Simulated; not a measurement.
**Spin-resolved density of states of KTiS2 (R-3m)**

Geometry: a structure from the Materials Project; nothing is relaxed.

Settings: PBE, 9×9×9 k mesh, Fermi–Dirac smearing of 0.05 eV. LAPW is all-electron LAPW. Site moments are integrated in spheres about the atoms. DFT+U (Dudarev's form): U = 6.0 eV on Ti d.

The run was typed so:

```yaml
crystal:
  lattice:
    - [1.8312779503, 1.0572888176, 7.2968701469]
    - [-1.8312779503, 1.0572888176, 7.2968701469]
    - [0.0, -2.1145776351, 7.2968701469]
  atoms:
    - { symbol: K, position: [0.5, 0.5, 0.5] }
    - { symbol: Ti, position: [0.0, 0.0, 0.0], spin: 1.0 }
    - { symbol: S, position: [0.729474, 0.729474, 0.729474] }
    - { symbol: S, position: [0.270526, 0.270526, 0.270526] }
magnetization:
  spin_polarized: true
kpoints:
  mp_grid: { grid: [9, 9, 9] }
scf:
  occupations: { method: fermi_dirac, width: 0.05 }
hamiltonian:
  xc: pbe
  pseudopotentials: { kind: all_electron, lapw: { basis_error: 0.001 } }
  hubbard: { sites: [{ species: Ti, l: d, u_eff: 6 }] }
output:
  forces: true
  stress: true
  eigenvalues: true
  hubbard: { sites: [{ species: Ti, l: d }] }
  populations: true
  dos: { projected: true, de: 0.1, e_range: [-10, 8] }
```

Command: `dft run input.yaml --threads 2 --pin off --max-ram 6144MiB --backend cpu --events-out ev --progress --plain --runs-dir out`

Density of states, smoothed by a Gaussian of 0.15 eV:

| E − E_F (eV) | majority (states/eV/cell) | minority (states/eV/cell) |
| --- | --- | --- |
| -7.00 | 0.00 | 0.00 |
| -6.70 | 0.00 | 0.00 |
| -6.40 | 0.01 | 0.00 |
| -6.10 | 0.16 | 0.00 |
| -5.80 | 0.58 | 0.00 |
| -5.50 | 1.06 | 0.02 |
| -5.20 | 1.31 | 0.39 |
| -4.90 | 1.03 | 1.16 |
| -4.60 | 1.71 | 2.25 |
| -4.30 | 1.62 | 1.88 |
| -4.00 | 1.13 | 0.66 |
| -3.70 | 0.81 | 0.83 |
| -3.40 | 1.82 | 1.74 |
| -3.10 | 2.74 | 3.03 |
| -2.80 | 2.53 | 3.03 |
| -2.50 | 2.57 | 1.95 |
| -2.20 | 1.97 | 1.44 |
| -1.90 | 1.24 | 1.03 |
| -1.60 | 0.71 | 0.43 |
| -1.30 | 0.31 | 0.13 |
| -1.00 | 0.02 | 0.01 |
| -0.70 | 0.00 | 0.00 |
| -0.40 | 0.00 | 0.00 |
| -0.10 | 0.00 | 0.00 |
| 0.20 | 0.00 | 0.00 |
| 0.50 | 0.00 | 0.00 |
| 0.80 | 0.00 | 0.00 |
| 1.10 | 0.06 | 0.00 |
| 1.40 | 0.61 | 0.03 |
| 1.70 | 2.83 | 0.33 |
| 2.00 | 3.47 | 1.33 |
| 2.30 | 2.23 | 2.44 |
| 2.60 | 1.62 | 3.35 |
| 2.90 | 1.64 | 2.52 |
| 3.20 | 1.28 | 2.65 |

What spin moment does the cell carry?

1.00 μB. Site moments (μB): K1 0.00, Ti2 0.99, S3 -0.03, S4 -0.03.

Löwdin populations of d and f shells (filled inner shells left out):

```json
{"shell": "Ti2 3d", "up": "1.71", "down": "0.64"}
```

In at least one run the program's final test of stability wasn't made or came to no verdict. The magnetic state is the one that this cell and start allow. It needn't be the compound's measured order, which may need a larger cell or be absent.

Time and hardware: a run of the calculation behind this (4 atoms in its input) needed 38 min of wall time on 2 threads of Arm Neoverse V1, with a peak memory of 3.7 GiB. The host was shared, so the time is rough. The program was a development build.
